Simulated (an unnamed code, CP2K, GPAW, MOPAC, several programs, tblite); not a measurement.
**BaScO₂F (P4/mmm) from semi-empirical methods to plane-wave DFT**

A 5-atom cell of BaScO₂F (P4/mmm) from a materials database, relaxed with r2SCAN in the unnamed code, was computed with several methods. The symmetry is P4/mmm (No. 123, tetragonal); a = 4.164 Å, c = 4.161 Å in the conventional setting, 14.43 Å³ an atom. Ba has 8 O at 2.94 Å and 4 F at 2.94 Å; Sc has 2 F at 2.08 Å and 4 O at 2.08 Å; O has 2 Sc at 2.08 Å and 4 Ba at 2.94 Å; F has 2 Sc at 2.08 Å and 4 Ba at 2.94 Å. Spin-unpolarised throughout; all numbers are computed.

Space group P4/mmm (No. 123). a = 4.164 Å, b = 4.164 Å, c = 4.161 Å, α = 90.00°, β = 90.00°, γ = 90.00°
```json
{"atom": "Ba", "site": "1d", "symmetry": "4/mmm", "x": "0.5000", "y": "0.5000", "z": "0.5000"}
{"atom": "Sc", "site": "1a", "symmetry": "4/mmm", "x": "0.0000", "y": "0.0000", "z": "0.0000"}
{"atom": "O", "site": "2f", "symmetry": "mmm.", "x": "0.5000", "y": "0.0000", "z": "0.0000"}
{"atom": "F", "site": "1b", "symmetry": "4/mmm", "x": "0.0000", "y": "0.0000", "z": "0.5000"}
```

Gaps and times are for a single point on this cell; volume and bulk modulus come from each method's own relaxation or energy curve at fixed shape, which is too stiff where a cell has free coordinates or axes. Times are rough, from shared hosts (Arm Neoverse V2), and each method has its own mesh and cell size. A dagger marks a closed or tiny gap in a crystal that DFT finds insulating: a failure of the method or a wrong SCF state. A double dagger marks a value from a curve with shape and coordinates held. PM6 (MOPAC): levels, charges or heat of formation failed a check of plausibility, so no values are given. PM6 (MOPAC), PM7 (MOPAC), GFN2-xTB (tblite) treat a cluster of cells at its zone centre, which samples few k points: where these miss a band edge, the gap comes out too large for that reason alone. Gaps from k meshes are read at a limited set of points (mesh, symmetry points, PBE's band edges), so each method's own least gap may be somewhat smaller. xTB and the PM methods were fitted mostly to molecules, and can miss a solid's gap by electronvolts. Minimal bases can be far off for gaps. GLLB-SC's gap includes the derivative discontinuity. d marks a direct gap, i an indirect one (no mark: not told apart), a dash a value that wasn't computed or didn't pass its checks.

```tsv
method	kind	gap (eV)	own volume (Å³/atom)	bulk modulus (GPa)	atoms computed	processor time
light PBE (260 eV, its own mesh)	light plane-wave	2.83 i	–	–	5	1.1 s
GFN2-xTB (tblite)	tight binding	0.00†	–	–	40	–
PBE	semilocal	3.14 i	14.75	115‡	5	5.7 s
PM7 (MOPAC)	semi-empirical	2.73	–	–	40	–
PM6 (MOPAC)	semi-empirical	–	–	–	40	–
r2SCAN	semilocal	3.62 i	14.43	129‡	5	13 s
PBE/SZV (CP2K)	small basis	2.30 i	15.55‡	113‡	5	–
GLLB-SC (GPAW)	model potential	6.11	–	–	5	–
PBE/DZVP (CP2K)	small basis	2.96 i	14.90‡	116‡	5	–
```

Against r2SCAN (3.62 eV) and with closed or daggered gaps left aside, the nearest gap at the points sampled is that of PBE (-0.48 eV) and the farthest that of GLLB-SC (GPAW) (+2.49 eV). r2SCAN is only a yardstick of convenience: semilocal gaps usually lie below measured ones, which GLLB-SC and hybrids aim to mend.

Volumes against r2SCAN's: PBE +2.2 %.

Runs without a result: GFN1-xTB (tblite) (single point).

Spin-orbit coupling is left out.
